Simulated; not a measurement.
## CSO under changes of volume

One of the cells (25.353 Å³/atom); the others are scaled copies at fixed shape and fractional positions:

```
S O C
1.0
     3.29399    1.90179    2.02352
    -3.29399    1.90179    2.02352
     0.00000   -3.80357    2.02352
S O C
1 1 1
Direct
  0.54100 0.54100 0.54100
  0.99149 0.99149 0.99149
  0.79770 0.79770 0.79770
```

The cell comes from a database or a generator and needn't be the stable form of this composition.

| Quantity | Value |
| --- | --- |
| Program | unnamed code |
| Functional | PBEsol |
| Potentials or basis | built-in PAW |
| Cutoff | 420 eV (not typed: the program's choice for these potentials) |
| k mesh | 7 × 7 × 7 |
| Occupations | fermi-dirac, width 0.05 eV |
| Spin | no spin polarisation |

```csv
volume (Å³/atom),energy over the lowest point (meV/atom),pressure (GPa),gap on the mesh (eV),largest force (eV/Å)
23.831,?,?,?,?
24.338,4.34,2.1,5.00,1.332
24.845,0.00,0.7,4.95,0.835
25.353,0.01,-0.6,4.91,1.053
25.860,3.89,-1.8,4.86,1.628
26.367,11.39,-2.9,4.81,2.314
26.874,22.08,-3.9,4.76,2.956
```

**Question.** What does the run at 23.831 Å³/atom give?

**Answer.** Energy over the lowest point 13.42 meV/atom; pressure 3.7 GPa; gap on the mesh 5.05 eV; largest force 1.984 eV/Å.

Worked out: A Birch-Murnaghan fit of order 3 (a polynomial in V^(-2/3)) to the other rows has its minimum at 25.10 Å³/atom with B0 = V·E''(V) = 64 GPa and B' = 3.8 at fixed shape and positions, which overstates the stiffness. It gives 13.43 meV/atom at 23.831 Å³/atom, against the run's 13.42, and -dE/dV = 3.7 GPa, against 3.7. A straight line through the other rows of the gap, of slope -2.41 eV per unit of ln V, extrapolates to 5.05 eV, against the run's 5.05.

Energies are extrapolated to zero smearing.

Caveats: odd divisions of the mesh miss points on the zone boundary, where band edges often lie, so the gap on the mesh can be too wide; the PAW data sets come from PBE, with cores solved anew for the run's functional, which leaves a small shift of forces and pressure; forces of over 1 eV/Å show positions far from the minimum, so gaps and moduli don't describe the material at rest (some runs).

A mesh can miss the band edges.

Time and hardware: 7 timed runs behind this (PBEsol single point; inputs of 3 atoms) needed 3.8 to 5.6 s of wall time each (median 4.9 s), on one thread of Intel Xeon at 2.3 GHz. Launch command: `dft run input.yaml --threads 1 --pin off --max-ram 3584MiB --backend cpu --events-out ev --progress --plain --runs-dir out`. The hosts were shared with other jobs. The program was a development build.
